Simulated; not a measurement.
Crystal: Sr2CuO3.

```
Sr Cu O
1.0
    -1.74250    1.95600    6.34400
     1.74250   -1.95600    6.34400
     1.74250    1.95600   -6.34400
Sr Cu O
2 1 3
Direct
  0.85240 0.35240 0.50000
  0.14760 0.64760 0.50000
  0.50000 0.00000 0.50000
  0.00000 0.00000 0.00000
  0.65400 0.15400 0.50000
  0.34600 0.84600 0.50000
```

Program: an electronic-structure code. Alike in all runs: task band structure; potentials or basis built-in PAW; cell as given; smearing fermi-dirac 0.05 eV. Hardware: 2 threads of Intel(R) Xeon(R) Platinum 8259CL CPU @ 2.50GHz (Skylake/Cascade Lake) (shared host).

Task: Order these runs on this cell by their wall time, lowest first.
A. level PBEsol; spin SOC, no magnetisation; k mesh 7 × 7 × 7; cutoff (eV) 420
B. level r2SCAN; spin off; k mesh 10 × 10 × 10; cutoff (eV) 500
C. level RPBE; spin off; k mesh 10 × 10 × 10; cutoff (eV) 420

Result: C (24 s), B (59 s), A (160 s).

Caveats: an odd number of electrons without spin polarisation forces a metal (some runs); a magnetic or distorted state may lie lower (some runs).
